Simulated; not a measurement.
The system is In2Au.

```
CELL_PARAMETERS angstrom
0.00000 3.25100 3.25100
3.25100 0.00000 3.25100
3.25100 3.25100 0.00000
ATOMIC_POSITIONS crystal
Au 0.00000 0.00000 0.00000
In 0.75000 0.75000 0.75000
In 0.25000 0.25000 0.25000
```

A run of the program on this cell left the log below. Logs are shortened: lines on timing, memory, paths and dates and some standing lists are left out, and cuts for length are marked.

```text
Warning: RAYON_NUM_THREADS=2 ignored (pool sized by the plan → 2); use --threads N
scf.n_extra_bands = 7 over 45 filled bands (N_el = 45.0): the run solves 52 bands
Engine: dft, x86_64-unknown-linux-gnu
Pseudopotentials: kind: paw_fr
Pseudopotential: Au, paw_fr, valence charge 19, recommended cutoff 420 eV (normal), Au.paw#standard-fr
Pseudopotential: In, paw_fr, valence charge 13, recommended cutoff 420 eV (normal), In.paw#standard-fr
Functional definition: PBEsol
  exchange = pbesol_x
  correlation = pbesol_c
non-collinear run that drives no moment, with spin-orbit: no starting moment large enough to seed its density (crystal.atoms[].spin), no starting occupations that ask for one, no magnetisation constraint and no magnetic field, so the semilocal B_xc is pinned to zero
Crystal: 3 atoms, lattice volume = 68.720 Å³
Basis set: ecut = 420 eV, 1363 PW (Γ), exchange–correlation on 64×64×64 points (8 copies of the dense FFT grid, shifted against one another)
Bands: 52, of which v1, the nominal top of the filled ones, is band 45 counted from 1 (44 counted from 0)
Symmetry: 48 space group operations + 48 with time reversal
Magnetic group: BNS 225.117 (UNI 1619), of the structure as read, at distance tolerance 4.1e-5 Å
k-points: 10 of 125
[... 39 lines left out ...]
Fermi energy:    12.782318 eV
--- Per-component energies (eV) ---
  E_band       = -362.040884
  E_kinetic    = 1091.974217
  E_local      = -4659.456770  (includes V_loc(G=0)·N_el)
  E_nonlocal   = 797.675982
  E_hartree    = 1923.067147
  E_xc         = -655.874753
  E_vxc        = -477.360488  (∫ρ·V_xc dr)
  E_paw        = -17763.387854  (= ΣΔE_a)
  E_vpaw       = -961.007560  (= ΣTr[D̂ρ^β])
  E_aug_tail   = 0.001327  (compensation charges beyond the density's cutoff)
  E_ewald      = -4833.981188
  E_core_change = 0.793062  (= ΣΔE_core)
  E_smearing   = -0.019380  (= −TS)
  E_closure    = -0.000000  (closes the sum)
  Σ components = -24099.208210   (vs F -24099.208210, Δ=0.00e0)
--- Forces (eV/Å), atoms counted from 1 ---
  atom   1  Au    -0.00000000     0.00000000    -0.00000000
  atom   2  In    -0.00000000    -0.00000000    -0.00000000
  atom   3  In    -0.00000000    -0.00000000    -0.00000000
  max |Σ_I F_I| component: 8.33e-17 eV/Å
--- Stress (GPa, compression-positive) ---
        0.624971       0.000000       0.000000
       -0.000000       0.624971      -0.000000
        0.000000      -0.000000       0.624971
  P = ⅓ Tr σ = 0.6250 GPa (6.250 kbar)
--- Band table (eV; the first three rows and the last of 10) ---
  k-point 0: bands = ["-93.5026", "-93.5026", "-57.2562", "-57.2562", "-40.6374", "-40.6374", "-40.6374", "-40.6374", "-2.3258", "-2.3258", "-2.3258", "-2.3258", "-2.2393", "-2.2393", "-2.2393", "-2.2393", "-1.5539", "-1.5539", "-1.4650", "-1.4650", "-1.4650", "-1.4650", "-1.2424", "-1.2424", "-1.1779", "-1.1779", "-1.1779", "-1.1779", "2.7711", "2.7711", "6.5849", "6.5849", "6.5849", "6.5849", "7.5675", "7.5675", "8.3201", "8.3201", "8.3201", "8.3201", "13.1183", "13.1183", "15.4666", "15.4666", "15.8221", "15.8221", "15.9773", "15.9773", "15.9773", "15.9773", "16.9809", "16.9809"]
  k-point 1: bands = ["-93.5026", "-93.5026", "-57.2562", "-57.2562", "-40.6375", "-40.6375", "-40.6374", "-40.6374", "-2.3001", "-2.3001", "-2.2944", "-2.2944", "-2.2425", "-2.2425", "-2.2319", "-2.2319", "-1.5302", "-1.5302", "-1.4556", "-1.4556", "-1.4546", "-1.4546", "-1.2651", "-1.2651", "-1.2298", "-1.2298", "-1.2236", "-1.2236", "3.2448", "3.2448", "6.4789", "6.4789", "6.6311", "6.6311", "7.5819", "7.5819", "8.1760", "8.1760", "8.3603", "8.3603", "11.6250", "11.6250", "14.0833", "14.0833", "14.4312", "14.4312", "14.9591", "14.9591", "16.6390", "16.6390", "16.8296", "16.8296"]
  k-point 2: bands = ["-93.5026", "-93.5026", "-57.2562", "-57.2562", "-40.6377", "-40.6377", "-40.6374", "-40.6374", "-2.2608", "-2.2608", "-2.2510", "-2.2510", "-2.2252", "-2.2252", "-2.2196", "-2.2196", "-1.4609", "-1.4609", "-1.4212", "-1.4212", "-1.4146", "-1.4146", "-1.3571", "-1.3571", "-1.3230", "-1.3230", "-1.3218", "-1.3218", "4.4390", "4.4390", "6.2996", "6.2996", "6.6829", "6.6829", "7.5102", "7.5102", "7.9408", "7.9408", "8.4719", "8.4719", "8.9317", "8.9317", "13.3857", "13.3857", "14.0955", "14.0955", "14.4906", "14.4906", "15.7618", "15.7618", "16.5107", "16.5107"]
  k-point 9: bands = ["-93.5026", "-93.5026", "-57.2562", "-57.2562", "-40.6377", "-40.6377", "-40.6375", "-40.6375", "-2.2882", "-2.2882", "-2.2600", "-2.2600", "-2.2362", "-2.2362", "-2.2086", "-2.2086", "-1.4787", "-1.4787", "-1.4434", "-1.4434", "-1.4133", "-1.4133", "-1.3653", "-1.3653", "-1.3100", "-1.3100", "-1.2553", "-1.2553", "5.6175", "5.6175", "6.1731", "6.1731", "6.8562", "6.8562", "7.6054", "7.6054", "8.0510", "8.0510", "8.3383", "8.3383", "9.0327", "9.0327", "9.6278", "9.6278", "11.2318", "11.2318", "15.5052", "15.5052", "16.8414", "16.8414", "17.3135", "17.3135"]
```

Task: Write the input and the command behind it.

Result: Band structure with PBEsol, spin-orbit coupling, no magnetisation. The files as run (others can give the same):

input.yaml
```yaml
crystal:
  lattice:
    - [0.0, 3.251, 3.251]
    - [3.251, 0.0, 3.251]
    - [3.251, 3.251, 0.0]
  atoms:
    - { symbol: Au, position: [0.0, 0.0, 0.0] }
    - { symbol: In, position: [0.75, 0.75, 0.75] }
    - { symbol: In, position: [0.25, 0.25, 0.25] }
hamiltonian:
  xc: pbesol
  pseudopotentials: { kind: paw_fr }
magnetization:
  noncollinear: true
  spin_orbit: true
kpoints:
  mp_grid: { grid: [5, 5, 5] }
  band_path:
    path:
      - [[0.0, 0.0, 0.0], [0.5, 0.0, 0.5], [0.5, 0.25, 0.75], [0.375, 0.375, 0.75], [0.0, 0.0, 0.0], [0.5, 0.5, 0.5], [0.625, 0.25, 0.625], [0.5, 0.25, 0.75], [0.5, 0.5, 0.5], [0.375, 0.375, 0.75]]
      - [[0.625, 0.25, 0.625], [0.5, 0.0, 0.5]]
    npoints: 14
scf:
  occupations: { method: fermi_dirac, width: 0.05 }
  n_extra_bands: 7
output:
  forces: true
  stress: true
  eigenvalues: true
  fatbands: true
```

Potentials or basis: built-in PAW.
Run with:
```console
$ dft run input.yaml --threads 2 --pin off --max-ram 5632MiB --backend cpu --events-out ev --progress --plain --runs-dir out
```

Caveat: the PAW data sets come from PBE, with cores solved anew for the run's functional, which leaves a small shift of forces and pressure.

Cost: a run of the PBEsol band structure with spin-orbit coupling behind this (3 atoms in its input) took 31 s of wall time on 2 threads of Intel Xeon 6975P-C (Granite Rapids), with a peak memory of 0.81 GiB. The host was shared, so the time is rough. The program was a development build.
